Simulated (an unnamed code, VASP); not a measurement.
**Al2Ru: VASP beside the unnamed code**

```
Al Ru
1.0
     3.21271    0.00000    0.00000
     0.00000    3.21271    0.00000
     0.00000    0.00000    8.64396
Al Ru
4 2
Direct
  0.50000 0.50000 0.15816
  0.00000 0.00000 0.34184
  0.00000 0.00000 0.65816
  0.50000 0.50000 0.84184
  0.00000 0.00000 0.00000
  0.50000 0.50000 0.50000
```

Change from the starting cell: equal strain along all axes, cell held, atoms relaxed: +2.0 %.

Alike in both runs: functional PBE; k mesh 12 × 12 × 4; occupations gaussian, width 0.1 eV; no spin polarisation.

The unnamed code relaxed the structure, and its values are those at the end. VASP's run is a single point on that final structure, the one shown.

```csv
,VASP,unnamed code
version,VASP 6.6.1,unnamed code
potentials or method,"VASP PAW PBE potentials, release 64 (Al, Ru_pv)","scalar-relativistic, plane waves, PAW"
plane-wave cutoff (eV),520,420
valence electrons in the cell,40,44
```

|  | VASP | unnamed code | unnamed code less VASP |
| --- | --- | --- | --- |
| gap on the k mesh at the Fermi level (eV) | none | none | - |
| pressure (GPa) | -8.7 | -8.7 | +0.04 |

A gap of «none» marks a metal or a gap that the smearing closes. The two sets of potentials don't hold the same shells in valence. The unnamed code warned: «stress_scf_threshold_loose».
